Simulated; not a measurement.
Runs of the program on SbAs. The structure is trigonal, space group R3m (No. 160). Conventional cell: a = 4.065 Å, b = 4.065 Å, c = 11.150 Å, α = 90.00°, β = 90.00°, γ = 120.00°. Sb (site symmetry 3m) has 3 As at 2.73 Å as nearest neighbours. Around As (site symmetry 3m) lie 3 Sb at 2.73 Å. The cell is a database's computed one.

```csv
screening (1/Å),gap on the mesh (eV),pressure (GPa),largest force (eV/Å)
0.1,(b),-1.5,0.40
0.4,-,-0.8,0.27
0.15,0.30,-1.4,0.38
0.6,0.19,-0.3,0.20
0.3,-,-1.1,0.31
0.2,0.23,(a),0.36
```

Alike in all rows: task single point; level HSE06 form with a typed share of exact exchange; potentials or basis built-in PAW; no spin polarisation; cell as given; k mesh 4 × 4 × 4; cutoff (eV) 420; smearing fermi-dirac 0.05 eV; the mesh is coarse, so values aren't converged.

Estimate the missing entries.

(a) -1.3; (b) 0.41.

Caveats: all runs use coarse meshes; the PAW data sets come from PBE, with cores solved anew for the run's functional, which leaves a small shift of forces and pressure; the thresholds are loose for stress; spin-orbit coupling is left out, which moves the levels of the heavy elements (some runs).

A k mesh can miss the band edges, and the runs leave out spin-orbit coupling on As, Sb.

Time and hardware: 6 timed runs behind this (inputs of 2 atoms) took 14 to 17 s of wall time each (median 16 s), on 2 threads of Arm Neoverse V2. Launch command: `dft run input.yaml --threads 2 --pin off --max-ram 5632MiB --backend cpu --events-out ev --progress --plain --runs-dir out`. The hosts were shared, and the program was a development build.
